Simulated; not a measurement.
Input and command of a calculation (plane waves; scalar-relativistic PAW potentials unless the input names others):

```yaml
crystal:
  lattice:
    - [4.3912469131, 0.0, 0.0]
    - [0.0, 4.3912469131, 0.0]
    - [0.0, 0.0, 3.884564577]
  atoms:
    - { symbol: cu, position: [0.25, 0.25, 0.25] }
    - { symbol: Cu, position: [0.25, 0.75, 0.75] }
    - { symbol: Cu, position: [0.75, 0.75, 0.25] }
    - { symbol: Cu, position: [0.75, 0.25, 0.75] }
    - { symbol: O, position: [0.0, 0.0, 0.0] }
    - { symbol: O, position: [0.5, 0.5, 0.5] }
basis:
  ecutwfc: 420
kpoints:
  mp_grid: { grid: [8, 8, 8] }
hamiltonian:
  xc: pbesol
scf:
  occupations: { method: gaussian, width: 0.05 }
  max_iter: 50
output:
  forces: true
  eigenvalues: true
  stress: true
```

```bash
dft run input.yaml --threads 2 --pin off --max-ram 5120MiB --backend cpu --events-out ev --progress --plain --runs-dir out
```

Problem. What will the program do with this input?

Solution. The program refuses it, because of an unknown element (crystal.atoms[0].symbol: "Cu" → "cu"). With the sound run's settings it is accepted.

Abridged log:
```
Error: YAML parse error: error: line 7 column 17: `cu` is not an element symbol (H … Og, case-exact)
 --> <input>:7:17
  |
5 |     - [0.0, 0.0, 3.884564577]
6 |   atoms:
7 |     - { symbol: cu, position: [0.25, 0.25, 0.25] }
  |                 ^ `cu` is not an element symbol (H … Og, case-exact)
8 |     - { symbol: Cu, position: [0.25, 0.75, 0.75] }
9 |     - { symbol: Cu, position: [0.75, 0.75, 0.25] }
  |
```